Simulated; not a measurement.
# SiO2 (I-42d), an elastic constant from a strain scan

Theory: DFT PBE, scalar-relativistic, plane waves, PAW. The runs took a 420 eV cutoff, a Γ-centred 6×6×6 mesh and Gaussian smearing (0.05 eV). No spin polarisation. Energies are free energies at this smearing, counted from the undisturbed cell; pressure is positive in compression.

The starting cell (relaxed at this level; this form isn't the usual structure):

```
CELL_PARAMETERS angstrom
-2.51337 2.51337 3.68939
2.51337 -2.51337 3.68939
2.51337 2.51337 -3.68939
ATOMIC_POSITIONS crystal
Si 0.00000 0.00000 0.00000
Si 0.75000 0.25000 0.50000
O 0.96701 0.62500 0.84201
O 0.37500 0.21701 0.34201
O 0.78299 0.12500 0.15799
O 0.87500 0.03299 0.65799
```

The cell is strained by ε times the Voigt pattern (1, 0, 0, 0, 0, 0) (xx, yy, zz, yz, xz, xy; engineering shear) with fractional coordinates fixed. The cell holds 6 atoms in V0 = 93.22 Å³. The stress column is τ = (1/V0) dE/dε, got from the stress tensor σ (compression positive) at each point as −det(1 + εP) σ : P(1 + εP)⁻¹, with P the pattern as a tensor.

| ε | ΔE (meV/atom) | τ (GPa) |
| --- | --- | --- |
| -0.0200 | 5.585 | -5.810 |
| -0.0150 | 3.138 | -4.316 |
| -0.0100 | 1.409 | -2.853 |
| -0.0050 | 0.360 | -1.424 |
| 0.0000 | 0.000 | -0.026 |
| 0.0050 | 0.320 | 1.342 |
| 0.0100 | 1.301 | 2.679 |
| 0.0150 | 2.931 | 3.987 |
| 0.0175 | 3.974 | 4.629 |
| 0.0200 | ? | ? |

Task: Which combination of elastic constants does this scan measure, and how large is it?

Result: For small ε, τ = τ0 + Kε with K = pᵀCp, which for this pattern is C11 in the Cartesian frame shown. The parabola through τ at ε = -0.0050, 0 and 0.0050 has slope K = 277 GPa at zero. The energies per cell, E = NΔE, of the same two points give K = 2[E(ε₊)/ε₊ − E(ε₋)/ε₋]/[(ε₊ − ε₋)V0] = 280 GPa, in agreement. These are clamped-ion values.

Task: Predict the withheld row at ε = 0.0200 from the harmonic law, and compare.

Result: ΔE = V0(τ0 ε + Kε²/2)/N = 5.315 meV/atom and τ = 5.51 GPa. The calculation gives 5.173 meV/atom and 5.26 GPa, a miss of 2.7 % of the harmonic energy, so the harmonic law still holds here.

Forces appear on the atoms along this scan, and letting them relax would lower the energy and soften the response.

Timing: 10 of the runs behind this (PBE single point; inputs of 6 atoms) took 4.7 to 10 s of wall time each (median 7.1 s), on one thread of Arm Neoverse V2. Launch command: `dft run input.yaml --threads 1 --pin off --max-ram 2560MiB --backend cpu --events-out ev --progress --plain --runs-dir out`. The hosts were shared with other jobs. The program was a development build.
